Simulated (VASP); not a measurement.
# AgSbO3 (Fd-3m) in VASP: single point with PBE+D3(BJ)

Aim: the single point of AgSbO3 with PBE+D3(BJ).

Everything below comes from runs of VASP 6.6.1. Logs are shortened: lines on timing, memory, paths and dates and some standing lists are left out, and cuts for length are marked.

**1. The structure**

It takes space group Fd-3m (No. 227, cubic). The conventional cell has a = 10.354 Å, b = 10.354 Å, c = 10.354 Å, α = 90.00°, β = 90.00°, γ = 90.00°. Around Ag (site symmetry -3m) lie 6 O at 2.57 Å. Sb (site symmetry -3m) is surrounded by 6 O at 1.99 Å. O (site symmetry 2mm) has 2 Sb at 1.99 Å as nearest neighbours.

The cell comes from a database or a generator and needn't be the stable form of this composition.

**2. Single point, PBE+D3(BJ)**

INCAR

```
SYSTEM = AgSbO3
  ALGO = Fast
  EDIFF = 1E-6
  ENCUT = 520
  GGA = PE
  ISIF = 2
  ISMEAR = 0
  IVDW = 12
  LASPH = .TRUE.
  LCHARG = .FALSE.
  LREAL = Auto
  LWAVE = .FALSE.
  NBANDS = 84
  NELM = 100
  PREC = Accurate
  SIGMA = 0.1
```

KPOINTS

```
k-points
0
G
  6 6 6
  0 0 0
```

POSCAR

```
AgSbO3
1.0
    0.0000000000      5.1769146619      5.1769146619
    5.1769146619      0.0000000000      5.1769146619
    5.1769146619      5.1769146619      0.0000000000
Ag Sb O
4 4 12
Direct
    0.1250000000      0.6250000000      0.6250000000
    0.6250000000      0.1250000000      0.6250000000
    0.6250000000      0.6250000000      0.1250000000
    0.6250000000      0.6250000000      0.6250000000
    0.6250000000      0.1250000000      0.1250000000
    0.1250000000      0.6250000000      0.1250000000
    0.1250000000      0.1250000000      0.6250000000
    0.1250000000      0.1250000000      0.1250000000
    0.2011563765      0.2011563765      0.7988436235
    0.7988436235      0.7988436235      0.2011563765
    0.2011563765      0.7988436235      0.2011563765
    0.7988436235      0.2011563765      0.7988436235
    0.7988436235      0.2011563765      0.2011563765
    0.2011563765      0.7988436235      0.7988436235
    0.0488436235      0.0488436235      0.4511563765
    0.4511563765      0.4511563765      0.0488436235
    0.0488436235      0.4511563765      0.0488436235
    0.4511563765      0.0488436235      0.4511563765
    0.4511563765      0.0488436235      0.0488436235
    0.0488436235      0.4511563765      0.4511563765
```

Potentials or basis: VASP PAW PBE potentials, release 64 (Ag, Sb, O).

The run is started by

```sh
$ cat potpaw_PBE.64/Ag/POTCAR potpaw_PBE.64/Sb/POTCAR potpaw_PBE.64/O/POTCAR > POTCAR
$ mpirun -np 1 vasp_std > vasp.out
```

OUTCAR:

```text
SYSTEM = AgSbO3
   EDIFF = 1E-6
   ENCUT = 520
   GGA = PE
   ISIF = 2
   ISMEAR = 0
   IVDW = 12
   LASPH = .TRUE.
   LREAL = Auto
   NELM = 100
   PREC = Accurate
 IVDW          = 12

 ion  position               nearest neighbor table
   1  0.125  0.625  0.625-   9 2.57  11 2.57  15 2.57  17 2.57  14 2.57  20 2.57   6 3.66   7 3.66
                             6 3.66   8 3.66   7 3.66   8 3.66
   2  0.625  0.125  0.625-   9 2.57  13 2.57  15 2.57  19 2.57  18 2.57  12 2.57   5 3.66   7 3.66
                             5 3.66   8 3.66   7 3.66   8 3.66
   3  0.625  0.625  0.125-  10 2.57  11 2.57  13 2.57  16 2.57  17 2.57  19 2.57   5 3.66   6 3.66
                             5 3.66   8 3.66   6 3.66   8 3.66
   4  0.625  0.625  0.625-  10 2.57  16 2.57  14 2.57  12 2.57  18 2.57  20 2.57   5 3.66   6 3.66
                             5 3.66   7 3.66   6 3.66   7 3.66
   5  0.625  0.125  0.125-  10 1.99  12 1.99  13 1.99  16 1.99  18 1.99  19 1.99   2 3.66   3 3.66
                             8 3.66   2 3.66   4 3.66   7 3.66   3 3.66   4 3.66   6 3.66   6 3.66
   6  0.125  0.625  0.125-  10 1.99  11 1.99  14 1.99  16 1.99  17 1.99  20 1.99   1 3.66   3 3.66
                             8 3.66   1 3.66   4 3.66   7 3.66   5 3.66   7 3.66   8 3.66   3 3.66
   7  0.125  0.125  0.625-   9 1.99  12 1.99  14 1.99  15 1.99  18 1.99  20 1.99   1 3.66   2 3.66
                             8 3.66   5 3.66   6 3.66   8 3.66   1 3.66   4 3.66   6 3.66   2 3.66
   8  0.125  0.125  0.125-   9 1.99  11 1.99  13 1.99  15 1.99  17 1.99  19 1.99   5 3.66   6 3.66
                             7 3.66   1 3.66   2 3.66   7 3.66   1 3.66   3 3.66   6 3.66   2 3.66
   9  0.201  0.201  0.799-   7 1.99   8 1.99   1 2.57   2 2.57
  10  0.799  0.799  0.201-   5 1.99   6 1.99   4 2.57   3 2.57
  11  0.201  0.799  0.201-   6 1.99   8 1.99   1 2.57   3 2.57
  12  0.799  0.201  0.799-   5 1.99   7 1.99   2 2.57   4 2.57
  13  0.799  0.201  0.201-   5 1.99   8 1.99   2 2.57   3 2.57
  14  0.201  0.799  0.799-   6 1.99   7 1.99   1 2.57   4 2.57
  15  0.049  0.049  0.451-   7 1.99   8 1.99   1 2.57   2 2.57
  16  0.451  0.451  0.049-   5 1.99   6 1.99   4 2.57   3 2.57
  17  0.049  0.451  0.049-   6 1.99   8 1.99   1 2.57   3 2.57
  18  0.451  0.049  0.451-   5 1.99   7 1.99   2 2.57   4 2.57
  19  0.451  0.049  0.049-   5 1.99   8 1.99   2 2.57   3 2.57
  20  0.049  0.451  0.451-   6 1.99   7 1.99   1 2.57   4 2.57

  LATTYP: Found a face centered cubic cell.
 ALAT       =    10.3538293238

  Lattice vectors:

 A1 = (   0.0000000000,   5.1769146619,   5.1769146619)
 A2 = (   5.1769146619,   0.0000000000,   5.1769146619)
 A3 = (   5.1769146619,   5.1769146619,   0.0000000000)

Analysis of symmetry for initial positions (statically):
=====================================================================
 Subroutine PRICEL returns:
 Original cell was already a primitive cell.

 Routine SETGRP: Setting up the symmetry group for a
 face centered cubic supercell.

 Subroutine GETGRP returns: Found 48 space group operations
 (whereof 24 operations were pure point group operations)
 out of a pool of 48 trial point group operations.

The static configuration has the point symmetry T_d .
 The point group associated with its full space group is O_h .

Analysis of symmetry for dynamics (positions and initial velocities):
=====================================================================
 Subroutine PRICEL returns:
 Original cell was already a primitive cell.

 Routine SETGRP: Setting up the symmetry group for a
 face centered cubic supercell.

 Subroutine GETGRP returns: Found 48 space group operations
 (whereof 24 operations were pure point group operations)
 out of a pool of 48 trial point group operations.

The dynamic configuration has the point symmetry T_d .
 The point group associated with its full space group is O_h .

 Subroutine INISYM returns: Found 48 space group operations
 (whereof 24 operations are pure point group operations),
 and found     1 'primitive' translations

----------------------------------------------------------------------------------------

                                     Primitive cell

  volume of cell :     277.4872

  direct lattice vectors                    reciprocal lattice vectors
     0.000000000  5.176914662  5.176914662    -0.096582624  0.096582624  0.096582624
     5.176914662  0.000000000  5.176914662     0.096582624 -0.096582624  0.096582624
     5.176914662  5.176914662  0.000000000     0.096582624  0.096582624 -0.096582624

  length of vectors
     7.321262926  7.321262926  7.321262926     0.167286011  0.167286011  0.167286011

  position of ions in fractional coordinates (direct lattice)
     0.125000000  0.625000000  0.625000000
     0.625000000  0.125000000  0.625000000
     0.625000000  0.625000000  0.125000000
     0.625000000  0.625000000  0.625000000
     0.625000000  0.125000000  0.125000000
     0.125000000  0.625000000  0.125000000
[... 12 lines left out ...]
     0.451156377  0.048843623  0.048843623
     0.048843623  0.451156377  0.451156377

  ion indices of the primitive-cell ions
   primitive index   ion index
                 1           1
                 2           2
                 3           3
                 4           4
                 5           5
                 6           6
[... 12 lines left out ...]
                19          19
                20          20

----------------------------------------------------------------------------------------

 KPOINTS: k-points

Automatic generation of k-mesh.
 Grid dimensions read from file:
 generate k-points for:    6    6    6

 Generating k-lattice:

  Cartesian coordinates                     Fractional coordinates (reciprocal lattice)
    -0.016097104  0.016097104  0.016097104     0.166666667  0.000000000  0.000000000
     0.016097104 -0.016097104  0.016097104     0.000000000  0.166666667  0.000000000
     0.016097104  0.016097104 -0.016097104     0.000000000  0.000000000  0.166666667

  Length of vectors
     0.027881002  0.027881002  0.027881002

  Shift w.r.t. Gamma in fractional coordinates (k-lattice)
     0.000000000  0.000000000  0.000000000

 Subroutine IBZKPT returns following result:
 ===========================================

 Found     16 irreducible k-points:

 Following reciprocal coordinates:
            Coordinates               Weight
  0.000000  0.000000  0.000000      1.000000
  0.166667  0.000000  0.000000      8.000000
  0.333333  0.000000  0.000000      8.000000
  0.500000  0.000000  0.000000      4.000000
  0.166667  0.166667  0.000000      6.000000
  0.333333  0.166667  0.000000     24.000000
[... 8 lines left out ...]
 -0.333333  0.333333  0.166667     24.000000
 -0.333333  0.500000  0.166667     12.000000
   k-points           NKPTS =     16   k-points in BZ     NKDIM =     16   number of bands    NBANDS=     84
   number of dos      NEDOS =    301   number of ions     NIONS =     20
   total plane-waves  NPLWV = 157464
   dimension x,y,z NGX =    54 NGY =   54 NGZ =   54
   dimension x,y,z NGXF=   108 NGYF=  108 NGZF=  108
   ions per type =               4   4  12
   NGX,Y,Z   is equivalent  to a cutoff of  12.26, 12.26, 12.26 a.u.
   NGXF,Y,Z  is equivalent  to a cutoff of  24.52, 24.52, 24.52 a.u.
 SYSTEM =  AgSbO3
   PREC   = accura    normal or accurate (medium, high low for compatibility)
   ISTART =      0    job   : 0-new  1-cont  2-samecut
   ICHARG =      2    charge: 1-file 2-atom 10-const
   ISPIN  =      1    spin polarized calculation?
   LNONCOLLINEAR =      F non collinear calculations
   LSORBIT =      F    spin-orbit coupling
   LASPH  =      T    aspherical Exc in radial PAW
   ENCUT  =  520.0 eV  38.22 Ry    6.18 a.u.  13.61 13.61 13.61*2*pi/ulx,y,z
   NELM   =    100;   NELMIN=  2; NELMDL= -5     # of ELM steps
   EDIFF  = 0.1E-05   stopping-criterion for ELM
   LREAL  =      T    real-space projection
   EDIFFG = 0.1E-04   stopping-criterion for IOM
   NSW    =      0    number of steps for IOM
   IBRION =     -1    ionic relax: 0-MD 1-quasi-New 2-CG
   NFREE  =      0    steps in history (QN), initial steepest desc. (CG)
   ISIF   =      2    stress and relaxation
   ISYM   =      2    0-nonsym 1-usesym 2-fastsym
   POTIM  = 0.5000    time-step for ionic-motion
   TEBEG  =    0.0;   TEEND  =   0.0 temperature during run
   PSTRESS=    0.0 pullay stress
   NELECT =     136.0000    total number of electrons
   NUPDOWN=      -1.0000    fix difference up-down
   EMIN   =  10.00;   EMAX   =-10.00  energy-range for DOS
   EFERMI =   0.00;   METHOD = LEGACY
   ISMEAR =     0;   SIGMA  =   0.10  broadening in eV -4-tet -1-fermi 0-gaus
   EFERMI_NEDOS =   21; number of points for ismear=-14 and -15
   IALGO  =     68    algorithm
   IMIX   =      4    mixing-type and parameters
     AMIX     =   0.40;   BMIX     =  1.00
     AMIX_MAG =   1.60;   BMIX_MAG =  1.00
  volume/ion in A,a.u.               =      13.87        93.63
  Fermi-wavevector in a.u.,A,eV,Ry     =   1.290744  2.439153 22.667581  1.666020
  Thomas-Fermi vector in A             =   2.422557
   LORBIT       =      0    0 simple, 1 ext, 2 COOP (PROOUT), +10 PAW based schemes
   GGA     = PE    functional components
   LHFCALC =     F    Hartree Fock is set to
   AEXX    =    0.0000 exact exchange contribution
   IVDW    =    12    specifies the selected vdW correction
   LEPSILON=     F    determine dielectric tensor
   LRPA    =     F    only Hartree local field effects (RPA)
 non-spin polarized calculation
 RMM-DIIS sequential band-by-band and
 Gauss-broadening in eV      SIGMA  =   0.10
  energy-cutoff  :      520.00
  volume of cell :      277.49
 maximum number of plane-waves:      7507
   NGX = 27   NGY = 27   NGZ = 27

 number of electron     135.9999985 magnetization

 Free energy of the ion-electron system (eV)
  ---------------------------------------------------
  ext. energy  EPLUGINS =         0.00000000
  ---------------------------------------------------
  free energy    TOTEN  =      -106.74399495 eV

  energy without entropy =     -106.74283652  energy(sigma->0) =     -106.74341574

 E-fermi :   5.0206     XC(G=0): -10.5509

 val. band max:        4.8583446528   @ k =   0.0000   0.0000   0.0000
 cond. band min:       5.0269196665   @ k =   0.0000   0.0000   0.0000
 fundamental gap:      0.1685750137
 Fermi energy:         5.0205581280

 k-point     1 :       0.0000    0.0000    0.0000
  band No.  band energies     occupation
      1     -15.0662      2.00000
      2     -13.2993      2.00000
      3     -13.2993      2.00000
      4     -13.2993      2.00000
      5     -13.2079      2.00000
      6     -13.2079      2.00000
[... 72 lines left out ...]
     79      11.2444      0.00000
     80      11.2444      0.00000

 k-point     2 :       0.1667    0.0000    0.0000
  band No.  band energies     occupation
      1     -15.0140      2.00000
      2     -13.6421      2.00000
      3     -13.4357      2.00000
      4     -13.4357      2.00000
      5     -13.1740      2.00000
      6     -13.1740      2.00000
[... 72 lines left out ...]
     79      11.4313      0.00000
     80      11.4313      0.00000
[... 1077 lines left out ...]
     79      11.8519      0.00000
     80      12.3888      0.00000

 k-point    16 :      -0.3333    0.5000    0.1667
  band No.  band energies     occupation
      1     -14.4611      2.00000
      2     -14.4610      2.00000
      3     -13.8380      2.00000
      4     -13.8380      2.00000
      5     -13.0030      2.00000
      6     -13.0030      2.00000
[... 72 lines left out ...]
     79      11.8370      0.00000
     80      11.8370      0.00000
 [bands above 80 left out]

------------------------ aborting loop because EDIFF is reached ----------------------------------------

 Edisp (eV)   -5.05585

 E8    (eV) :    -2.0160

  FORCE on cell =-STRESS in cart. coord.  units (eV):
  Direction    XX          YY          ZZ          XY          YZ          ZX
  --------------------------------------------------------------------------------------
  -------------------------------------------------------------------------------------
  Total      -0.27188    -0.27188    -0.27188     0.00000     0.00000     0.00000
  in kB      -1.56981    -1.56981    -1.56981     0.00000     0.00000     0.00000
  external pressure =       -1.57 kB  Pullay stress =        0.00 kB

 VOLUME and BASIS-vectors are now :
 -----------------------------------------------------------------------------
  energy-cutoff  :      520.00
  volume of cell :      277.49
      direct lattice vectors                 reciprocal lattice vectors
     0.000000000  5.176914662  5.176914662    -0.096582624  0.096582624  0.096582624
     5.176914662  0.000000000  5.176914662     0.096582624 -0.096582624  0.096582624
     5.176914662  5.176914662  0.000000000     0.096582624  0.096582624 -0.096582624

 POSITION                                       TOTAL-FORCE (eV/Angst)
 -----------------------------------------------------------------------------------
      6.47114      3.88269      3.88269         0.000000      0.000000      0.000000
      3.88269      6.47114      3.88269         0.000000      0.000000      0.000000
      3.88269      3.88269      6.47114         0.000000      0.000000      0.000000
      6.47114      6.47114      6.47114         0.000000      0.000000      0.000000
      1.29423      3.88269      3.88269         0.000000      0.000000      0.000000
      3.88269      1.29423      3.88269         0.000000      0.000000      0.000000
[... 12 lines left out ...]
      0.50572      2.58846      2.58846        -0.022654      0.000000      0.000000
      4.67120      2.58846      2.58846         0.022654      0.000000      0.000000
 -----------------------------------------------------------------------------------
    total drift:                               -0.000000     -0.000000      0.000000

  FREE ENERGIE OF THE ION-ELECTRON SYSTEM (eV)
  ---------------------------------------------------
  free  energy   TOTEN  =      -111.7998475534 eV

  energy  without entropy=     -111.7986891236  energy(sigma->0) =     -111.79926834
```

Run time: 12 min. Hardware: 1 thread of Intel Xeon Platinum 8488C (Sapphire Rapids), shared host; peak memory 0.52 GiB.

Results:

```yaml
Free_energy: -111.7998 eV
Pressure: -0.2 GPa
Largest_force: 0.023 eV/Å
Band_gap_on_the_k_mesh: 0.17 eV, direct
Dispersion_energy_per_atom: -0.253 eV
```

Forces in eV/Å, atoms in the order of the input:
```
Ag   0.000  0.000  0.000
Ag   0.000  0.000  0.000
Ag   0.000  0.000  0.000
Ag   0.000  0.000  0.000
Sb   0.000  0.000  0.000
Sb   0.000  0.000  0.000
Sb   0.000  0.000  0.000
Sb   0.000  0.000  0.000
O    0.000  0.000  0.023
O    0.000  0.000 -0.023
O    0.000  0.023  0.000
O    0.000 -0.023  0.000
O    0.023  0.000  0.000
O   -0.023  0.000  0.000
O    0.000  0.000 -0.023
O    0.000  0.000  0.023
O    0.000 -0.023  0.000
O    0.000  0.023  0.000
O   -0.023  0.000  0.000
O    0.023  0.000  0.000
```

Caveat: spin-orbit coupling is left out, which moves the levels of the heavy elements.
